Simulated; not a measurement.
InTe: strain and displacement

```xyz
2
Lattice="3.6100 0.0000 0.0000 0.0000 3.6100 0.0000 0.0000 0.0000 3.6100" Properties=species:S:1:pos:R:3 pbc="T T T"
In    0.0000    0.0000    0.0000
Te    1.8050    1.8050    1.8050
```

Atom numbers follow the list: In1, Te2.

The geometry is COD entry 1537671, unchecked; take it as a test cell.

No spin–orbit coupling, which matters for the heavy atoms here.

Computed with DFT, LDA, all-electron LAPW, scalar-relativistic.

The runs use a Γ-centred 10×10×10 k mesh, Fermi–Dirac smearing of 0.05 eV, basis error target 1 meV/atom, no spin polarisation.

The unchanged cell is at 8.22 GPa.

In a metal, stresses and small energies carry noise from the k mesh.

x, y and z are the Cartesian axes of the cell as listed; fractional coordinates follow a strain, and an engineering shear is twice the off-diagonal strain component.

Problem. With this change (equal xy, yz and zx engineering shear strains of -2 %), what becomes of the energy and stress?

Solution. Energy change under 1 meV/atom; stress change (xx, yy, zz, yz, xz, xy) 0.05, 0.05, 0.05, -0.05, -0.05, -0.05 GPa, compression positive.

Problem. With this change (equal xy, yz and zx engineering shear strains of -1 %), what becomes of the energy and stress?

Solution. Energy change under 1 meV/atom; stress change (xx, yy, zz, yz, xz, xy) 0.01, 0.01, 0.01, -0.01, -0.01, -0.01 GPa, compression positive.

With equal xy, yz and zx engineering shear strains of +1 %: energy change under 1 meV/atom; stress change (xx, yy, zz, yz, xz, xy) 0.02, 0.02, 0.02, -0.02, -0.02, -0.02 GPa, compression positive.

Problem. With this change (equal xy, yz and zx engineering shear strains of +2 %), what becomes of the energy and stress?

Solution. Energy change under 1 meV/atom; stress change (xx, yy, zz, yz, xz, xy) 0.05, 0.05, 0.05, 0.06, 0.06, 0.06 GPa, compression positive.

Time and hardware: 5 timed runs behind this (inputs of 2 atoms) took 23 to 35 s of wall time each (median 25 s), on one thread of Arm Neoverse V2 or Intel Xeon Platinum 8488C (Sapphire Rapids). Launch command: `dft run input.yaml --threads 1 --pin off --max-ram 3072MiB --backend cpu --events-out ev --progress --plain --runs-dir out`. The hosts were shared, so the times are rough. The program was a development build.
